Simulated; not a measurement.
**Rh: estimating a missing relative**

Level of theory: DFT r2SCAN, scalar-relativistic, plane waves, PAW. Run with 500 eV cutoff, 18×18×10 k-mesh, Gaussian smearing of 0.10 eV, no spin polarisation.

Reference structure (relaxed):

```
Rh
1.0
     2.70364    0.00000    0.00000
    -1.35182    2.34142    0.00000
     0.00000    0.00000    4.34862
Rh
2
Direct
  0.66667 0.33333 0.75000
  0.33333 0.66667 0.25000
```

The Rh site (2 of 2 atoms in the primitive cell) was filled with other elements, and cell and atoms were relaxed; all kept the space group, which the relaxation cannot lower (axis ratios that it leaves free still change). L is the cube root of the primitive cell's volume, r the tabulated covalent radius (Cordero; sp³ for C, low spin for Mn, Fe and Co). The settings named are the parent's; mesh and smearing follow each cell, and collinear spin was used with Co only.

With moments and this functional the run may sit in a state above the lowest one. Spin-orbit coupling is left out, which matters for the bands and energies of heavy elements.

```csv
element,r (Å),V (Å³/atom),L (Å),gap (eV),ΔH_f (eV/atom)
Co,1.26,10.64,2.771,metal,-0.001
Pd,1.39,15.00,3.107,metal,0.047
Rh,1.42,13.76,3.019,metal,0.046
Ru,1.46,13.49,2.999,metal,0.003
```

Energies of formation count from the elements' standard states in the same functional (gases as molecules, bromine and mercury as crystals, carbon as graphite, phosphorus as black phosphorus), at zero temperature and without zero-point motion.

Problem. Estimate the volume per atom with Ir (r = 1.41 Å) from a straight line of L against r. How good is the estimate?

Solution. Least squares gives L = 1.156 + 1.315 r (Å), with an rms miss of 0.076 Å, so L = 3.010 Å and V = L³/2 = 13.64 Å³/atom. The calculation gives 14.26 Å³/atom: the estimate is off by -4.4 % (0.045 Å in L), no more than the line's rms miss. One radius scale is a crude guide here: covalent radii are averages over molecular and coordination compounds and ignore charge transfer, moments and the kind of bonding, which can differ among these elements. Ir shares its group with Co, Rh, so it has as many valence electrons, though the shells beneath differ.

Problem. And its gap and formation energy?

Solution. Ir is a metal, with ΔH_f = 0.092 eV/atom, the highest of this series. A positive value puts it above the separated elements.

Run times: 10 of the runs behind this took 5.8 s to 2.4 min of wall time each (median 46 s), on 1 to 4 threads of Arm Neoverse V2 or Intel Xeon Platinum 8375C (Ice Lake), where recorded. Launch command of the longest: `dft run input.yaml --threads 1 --pin off --max-ram 2560MiB --backend cpu --events-out ev --progress --plain --runs-dir out`. Some hosts were shared with other jobs. The program was a development build.
